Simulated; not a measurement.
Runs of the program on ScF3. The structure is monoclinic, space group C2 (No. 5). The conventional cell has a = 4.618 Å, b = 6.210 Å, c = 4.073 Å, α = 90.00°, β = 114.80°, γ = 90.00°. Sc (site symmetry 2) has 6 F at 1.97 to 2.09 Å as nearest neighbours. Around F (site symmetry 2) lie 2 Sc at 2.09 Å. Around F (site symmetry 1) lie 2 Sc at 1.97 to 2.06 Å. The cell comes from a database or a generator and needn't be the stable form of this composition.

```tsv
level	share of exact exchange	gap on the mesh (eV)	pressure (GPa)	largest force (eV/Å)
r2SCAN0 form with a typed share of exact exchange	0.5	11.72	-1.8	(b)
r2SCAN0 form with a typed share of exact exchange	0	5.93	1.0	0.10
r2SCAN0 form with a typed share of exact exchange	0.15	7.67	0.1	0.14
r2SCAN0 form with a typed share of exact exchange	0.1	7.09	0.3	0.13
r2SCAN0 form with a typed share of exact exchange	0.35	9.99	(a)	0.21
r2SCAN0	0.25	8.83	-0.5	0.18
```

Alike in all rows: task single point; potentials or basis built-in PAW; no spin polarisation; cell as given; k mesh 5 × 5 × 4; cutoff (eV) 500; smearing fermi-dirac 0.05 eV; the mesh is coarse, so values aren't converged.

Question: Estimate the missing entries.

Answer: (a) -1.0; (b) 0.26.

Caveats: all runs use coarse meshes; odd divisions of the mesh miss points on the zone boundary, where band edges often lie, so the gap on the mesh can be too wide; the PAW data sets come from PBE, with cores solved anew for the run's functional, which leaves a small shift of forces and pressure; the thresholds are loose for stress (some runs).

A k mesh can miss the band edges.

Time and hardware: 6 timed runs behind this (inputs of 4 atoms) took 6.1 to 77 s of wall time each (median 61 s), on 2 threads of Arm Neoverse V1. Among them: r2SCAN0 single point, 62 s. Launch command: `dft run input.yaml --threads 2 --pin off --max-ram 5632MiB --backend cpu --events-out ev --progress --plain --runs-dir out`. The hosts were shared, so the times are rough. The program was a development build.
